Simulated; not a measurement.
This is a single-point calculation with the program on ZnCdSe2 (P-4m2) from a database of computed structures; the level of theory is PBE. The cell was relaxed with r2SCAN and then strained (uniaxial +1.92 % along z, other directions held), with the atoms relaxed again with r2SCAN; k points keep the names of the unstrained zone.

The input:
```yaml
crystal:
  lattice:
    - [4.1498434415, 0.0, 0.0]
    - [0.0, 4.1498434415, 0.0]
    - [0.0, 0.0, 6.0712910584]
  atoms:
    - { symbol: Zn, position: [0.5, 0.5, 0.5] }
    - { symbol: Cd, position: [0.0, 0.0, 0.0] }
    - { symbol: Se, position: [0.0, 0.5, 0.7266072915] }
    - { symbol: Se, position: [0.5, 0.0, 0.2733927085] }
kpoints:
  mp_grid: { grid: [6, 6, 4] }
  band_path:
    path:
      - [0.0, 0.0, 0.0]
      - [0.0, 0.5, 0.0]
      - [0.5, 0.5, 0.0]
      - [0.0, 0.0, 0.5]
      - [0.0, 0.5, 0.5]
      - [0.5, 0.5, 0.5]
    npoints: 1
hamiltonian:
  xc: pbe
scf:
  occupations: { method: fermi_dirac, width: 0.02 }
  n_extra_bands: 5
output:
  forces: true
  stress: true
  eigenvalues: true
  write_density: true
  write_potential: true
  elf: true
  volumetric_format: npy
```

Command: `dft run input.yaml --threads 4 --pin off --max-ram 4608MiB --backend cpu --events-out ev --progress --plain --runs-dir out`. Wall time 8.5 s on 4 threads of Intel(R) Xeon(R) Processor @ 2.50GHz (Skylake/Cascade Lake), with other jobs on the host, load about 0.9 per core; peak host memory 0.48 GiB.

What the program printed (shortened):
```
scf.n_extra_bands = 5 over 32 filled bands (N_el = 64.0): the run solves 37 bands
Pseudopotential: Zn, paw, valence charge 12, recommended cutoff 420 eV (normal)
Pseudopotential: Cd, paw, valence charge 20, recommended cutoff 420 eV (normal)
Pseudopotential: Se, paw, valence charge 16, recommended cutoff 420 eV (normal)
Functional definition: PBE
Crystal: 4 atoms, lattice volume = 104.555 Å³
Basis set: ecut = 420 eV, 2045 PW (Γ)
Symmetry: 8 space group operations
Space group: P-4m2 (ITA 115)
k-points: 30 of 144 (time reversal used)
SCF converged after 7 iterations
Free energy (F): -22514.270250 eV
Fermi energy:    7.212323 eV
--- Forces (eV/Å), atoms counted from 1 ---
  atom   1  Zn      0.00000      0.00000      0.00000
  atom   2  Cd      0.00000      0.00000      0.00000
  atom   3  Se      0.00000      0.00000      0.02474
  atom   4  Se      0.00000      0.00000    -0.02474
--- Stress (GPa, compression-positive) ---
        0.859696       0.000000       0.000000
        0.000000       0.859696       0.000000
        0.000000       0.000000       0.320054
  P = ⅓ Tr σ = 0.6798 GPa (6.798 kbar)
```

bands.tsv, columns around the gap (it counts bands from 0):
```tsv
# k_distance	band_27	band_28	band_29	band_30	band_31	band_32	band_33	band_34	band_35
# fermi_ev = 7.212323
# [0, 0, 0] at k_distance = 0.000000
# [0, 0.5, 0] at k_distance = 0.757039
# [0.5, 0.5, 0] at k_distance = 1.514078
# [0, 0, 0.5] at k_distance = 2.703183
# [0, 0.5, 0.5] at k_distance = 3.460221
# [0.5, 0.5, 0.5] at k_distance = 4.217260
# levels_relative_to = fermi_ev
0.000	-2.284	-2.284	-0.573	-0.362	-0.362	0.347	2.867	3.293	5.507
0.757	-3.934	-2.851	-2.462	-1.369	-0.936	3.213	3.670	5.271	5.427
1.514	-4.262	-2.486	-2.329	-2.329	-2.241	2.675	2.675	2.826	3.416
2.703	-3.181	-1.709	-1.709	-1.170	-1.170	2.860	3.196	3.756	3.854
3.460	-4.863	-1.359	-1.272	-1.210	-0.893	1.887	2.005	5.509	6.083
4.217	-4.042	-2.881	-2.725	-2.685	-2.685	4.435	4.794	4.836	4.836
```
In order the rows are Γ, X, M, Z, R, A.

Planar averages along the third cell vector, from rho_z.tsv and v_z.tsv (valence density with its augmentation; electrostatic potential energy of an electron, of which only differences have a meaning):
```tsv
z (Å)	ρ (e/Å³)	v_es (eV)
0.00	1.226	4.74
0.40	0.673	5.58
0.81	0.239	6.55
1.21	0.404	6.45
1.62	1.148	6.47
2.02	0.542	6.21
2.43	0.262	5.38
2.83	0.711	4.79
3.10	0.942	4.60
3.51	0.310	5.30
3.91	0.359	5.95
4.32	1.094	6.42
4.72	0.636	6.47
5.13	0.232	6.51
5.53	0.449	6.05
5.94	1.143	4.85
```

With PBE the gap is 0.71 eV and direct, at Γ. With the atoms held, the mean pressure is +0.68 GPa (compression positive). The largest force is 0.02 eV/Å.

No spin polarisation and no zero-point or thermal motion.

The runs are scalar-relativistic, without spin-orbit coupling.
